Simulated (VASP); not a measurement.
**CaCl2: relaxation of cell and atoms with revPBE**

CaCl2:

```xyz
6
Lattice="6.4052 0.0000 0.0000 0.0000 6.4052 0.0000 0.0000 0.0000 4.1843" Properties=species:S:1:pos:R:3 pbc="T T T"
Ca    0.0000    0.0000    0.0000
Ca    3.2026    3.2026    2.0922
Cl    1.2605    5.1447    2.0922
Cl    1.9421    1.9421    0.0000
Cl    5.1447    1.2605    2.0922
Cl    4.4631    4.4631    0.0000
```

The cell comes from a database or a generator and needn't be the stable form of this composition.

* Program: VASP 6.6.1
* Task: relaxation of cell and atoms
* Functional: revPBE
* Potentials or basis: VASP PAW PBE potentials, release 64 (Ca_sv, Cl)
* Cutoff: 600 eV
* k mesh: 3 × 3 × 5
* Occupations: fermi-dirac, width 0.05 eV
* Spin: no spin polarisation
* Further INCAR settings: ALGO = Normal; EDIFF = 1e-06; IBRION = 2; EDIFFG = -0.005; NSW = 60; ISIF = 3

The relaxed volume is 30.58 Å³/atom, the relaxed cell is a = 6.570 Å, b = 6.570 Å, c = 4.250 Å, α = 90.00°, β = 90.00°, γ = 90.00° and the space group after relaxing (to 0.05 Å) is P4_2/mnm (No. 136). The energy gained by relaxing is 12.4 meV/atom, the ionic steps are 14 and the pressure after relaxing is 0.0 GPa. The largest force after relaxing is 0.004 eV/Å. The band gap on the k mesh is 5.45 eV, direct.

Forces on the atoms (eV/Å):
```
Ca   0.000  0.000  0.000
Ca   0.000  0.000  0.000
Cl  -0.003  0.003  0.000
Cl   0.003  0.003  0.000
Cl   0.003 -0.003  0.000
Cl  -0.003 -0.003  0.000
```

The path:
```tsv
step	energy change (eV)	largest force (eV/Å)	pressure (GPa)	volume (Å³)
1	0.0000	0.0126	2.17	171.67
2	-0.0710	0.0494	0.25	181.46
3	-0.0722	0.0582	-0.01	183.04
4	-0.0721	0.0569	0.03	182.81
5	-0.0733	0.0429	0.03	182.94
6	-0.0746	0.0042	0.04	183.27
7	-0.0746	0.0056	0.04	183.26
8	-0.0747	0.0054	0.00	183.58
9	-0.0747	0.0057	-0.02	183.70
10	-0.0747	0.0057	-0.02	183.63
11	-0.0747	0.0056	-0.02	183.61
12	-0.0747	0.0059	-0.03	183.60
13	-0.0747	0.0024	0.02	183.37
14	-0.0747	0.0041	0.01	183.47
```

Final structure:
```yaml
crystal:
  lattice:
    - [6.57016, 0.00000, 0.00000]
    - [0.00000, 6.57016, 0.00000]
    - [0.00000, 0.00000, 4.25031]
  atoms:
    - { symbol: Ca, position: [0.00000, 0.00000, 0.00000] }
    - { symbol: Ca, position: [0.50000, 0.50000, 0.50000] }
    - { symbol: Cl, position: [0.19570, 0.80430, 0.50000] }
    - { symbol: Cl, position: [0.30430, 0.30430, 0.00000] }
    - { symbol: Cl, position: [0.80430, 0.19570, 0.50000] }
    - { symbol: Cl, position: [0.69570, 0.69570, 0.00000] }
```

Levels at points of the mesh, in eV from the valence-band top:
| k point | band 20 | band 21 | band 22 | band 23 | band 24 | band 25 | band 26 | band 27 | band 28 |
| --- | --- | --- | --- | --- | --- | --- | --- | --- | --- |
| (0.00, 0.00, 0.00) | -1.09 | -0.49 | -0.24 | -0.24 | 0.00 | 5.45 | 5.61 | 5.82 | 6.26 |

It took 8.7 min on 1 thread of AMD EPYC 7R43 64-Core Processor (Zen 3), with other jobs on the host, peak memory 0.31 GiB.

Caveat: the PAW data sets were made with another functional, which shifts forces and pressure a little; an odd mesh through Γ misses points on the zone boundary, where band edges often lie.
